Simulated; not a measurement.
The system is GePd.

```
CELL_PARAMETERS angstrom
5.78200 0.00000 0.00000
0.00000 3.48100 0.00000
0.00000 0.00000 6.25900
ATOMIC_POSITIONS crystal
Pd 0.49500 0.75000 0.33400
Pd 0.50500 0.25000 0.66600
Pd 0.00500 0.25000 0.83400
Pd 0.99500 0.75000 0.16600
Ge 0.31000 0.75000 0.92500
Ge 0.69000 0.25000 0.07500
Ge 0.19000 0.25000 0.42500
Ge 0.81000 0.75000 0.57500
```

| Item | Value |
| --- | --- |
| Program | unnamed code |
| Task | relaxation of cell and atoms |
| Functional | PBEsol |
| Potentials or basis | built-in PAW |
| Cutoff | 420 eV (not typed: the program's choice for these potentials) |
| k mesh | 5 × 8 × 5 |
| Occupations | fermi-dirac, width 0.05 eV |
| Spin | no spin polarisation |

At the start: volume 15.75 Å³/atom.

Task: How do energy, volume and symmetry change on relaxing?

Result: It ends after 7 steps and the volume is 15.83 Å³/atom (+0.5 %); space group Pnma (No. 62, to 0.05 Å).

Step by step:
```tsv
step	energy change (eV)	largest force (eV/Å)	volume (Å³)
1	0.0000	2.2517	125.98
2	-0.6467	0.3568	126.06
3	-0.6751	0.1245	126.74
4	-0.6785	0.0217	126.06
5	-0.6799	0.0097	126.72
6	-0.6800	0.0007	126.65
7	-0.6802	0.0007	126.65
```

Final structure:
```xyz
8
Lattice="5.7906 0.0000 0.0000 0.0000 3.4895 0.0000 0.0000 0.0000 6.2681" Properties=species:S:1:pos:R:3 pbc="T T T"
Pd    2.8664    2.6171    1.9445
Pd    2.9242    0.8724    4.3236
Pd    0.0289    0.8724    5.0785
Pd    5.7617    2.6171    1.1895
Ge    1.8211    2.6171    5.7895
Ge    3.9695    0.8724    0.4786
Ge    1.0742    0.8724    2.6554
Ge    4.7164    2.6171    3.6126
```

Caveat: the plane-wave basis is chosen anew once the cell has moved, so the energies of steps on either side of that aren't comparable; the PAW data sets come from PBE, with cores solved anew for the run's functional, which leaves a small shift of forces and pressure.

Time and hardware: the PBEsol cell relaxation behind this (8 atoms in its input) needed 25 s of wall time on 4 threads of Intel Xeon 6975P-C (Granite Rapids), with a peak memory of 0.82 GiB. Command: `dft run input.yaml --threads 4 --pin off --max-ram 11264MiB --backend cpu --events-out ev --progress --plain --runs-dir out`. The host was shared, and the program was a development build.
